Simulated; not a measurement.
Input and command of a calculation (plane waves; scalar-relativistic PAW potentials unless the input names others):

```yaml
crystal:
  lattice:
    - [1.540698181, 0.8895225095, 4.8137698526]
    - [-1.540698181, 0.8895225095, 4.8137698526]
    - [0.0, -1.779045019, 4.8137698526]
  atoms:
    - { symbol: Ti, position: [0.24549783, 0.24549783, 0.24549783] }
    - { symbol: Ti, position: [0.75450217, 0.75450217, 0.75450217] }
    - { symbol: C, position: [0.5, 0.5, 0.5] }
basis:
  ecutwfc: 420
kpoints:
  mp_grid: { grid: [18, 18, 18] }
hamiltonian:
  xc: pbe
scf:
  occupations: { method: gaussian, width: 0.1 }
  conv_thr: 400
  max_iter: 80
output:
  forces: true
  eigenvalues: true
  stress: true
```

```bash
dft run input.yaml --threads 1 --pin off --max-ram 2560MiB --backend cpu --events-out ev --progress --plain --runs-dir out
```

Problem. Will this input run?

Solution. The program refuses it, because of a keyword of another program (scf.conv_thr: not typed → 400). Without that key it is accepted.

Abridged log:
```
Error: YAML parse error: error: line 18 column 3: unknown field `conv_thr`, expected one of max_iter, algorithm, n_extra_bands, self_checks, convergence, lower_state_search, omitted_lower_state_checks, lower_solution_reach, mixing, occupations, eigensolver, initial_density, exx
  --> <input>:18:3
   |
16 | scf:
17 |   occupations: { method: gaussian, width: 0.1 }
18 |   conv_thr: 400
   |   ^ unknown field `conv_thr`, expected one of max_iter, algorithm, n_extra_bands, self_checks, convergence, lower_state_search, omitted_lower_state_checks, lower_solution_reach, mixing, occupations, eigensolver, initial_density, exx
19 |   max_iter: 80
20 | output:
   |
```